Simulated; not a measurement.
The system is MnGaGe.

```xyz
6
Lattice="3.9460 0.0000 0.0000 0.0000 3.9460 0.0000 0.0000 0.0000 5.9109" Properties=species:S:1:pos:R:3 pbc="T T T"
Ge    1.9730    0.0000    4.2502
Ge    0.0000    1.9730    1.6606
Ga    1.9730    0.0000    1.7510
Ga    0.0000    1.9730    4.1599
Mn    1.9730    1.9730    0.0000
Mn    0.0000    0.0000    0.0000
```

The cell is a database's computed one.

Base run:

* Program: an electronic-structure code
* Functional: PBEsol
* Potentials or basis: built-in PAW
* Cutoff: 420 eV (not typed: the program's choice for these potentials)
* k mesh: 6 × 6 × 4
* Occupations: fermi-dirac, width 0.05 eV
* Spin: collinear spin, ferromagnetic start
* Starting moments: [0.0, 0.0, 0.0, 0.0, 4.0, 4.0] μB
* Fixed moment: 8 μB

Its results: pressure 7.2 GPa; site moments Ge +0.06; Ga +0.07; Mn +3.44 μB; largest force 0.382 eV/Å.

Question: The run is repeated on the same cell with these changes: fixed moment from 8 μB to 12 μB; moments at the start from [0.0, 0.0, 0.0, 0.0, 4.0, 4.0] to [0.0, 0.0, 0.0, 0.0, 6.0, 6.0]. What comes out?

Answer: Pressure 26.6 GPa; site moments Ge +0.39; Ga +0.31; Mn +4.13 μB; largest force 1.317 eV/Å.

Caveats: the total moment is fixed, so each spin has its own Fermi level; the PAW data sets come from PBE, with cores solved anew for the run's functional, which leaves a small shift of forces and pressure; the thresholds are loose for stress; forces of over 1 eV/Å show positions far from the minimum, so gaps and moduli don't describe the material at rest (some runs).

Cost: of two timed runs behind this (PBEsol single point; inputs of 6 atoms), the shorter needed 16 s of wall time and the longer 18 s, on 2 threads of Arm Neoverse V2. Launch command: `dft run input.yaml --threads 2 --pin off --max-ram 5632MiB --backend cpu --events-out ev --progress --plain --runs-dir out`. The hosts were shared, so the times are rough. The program was a development build.
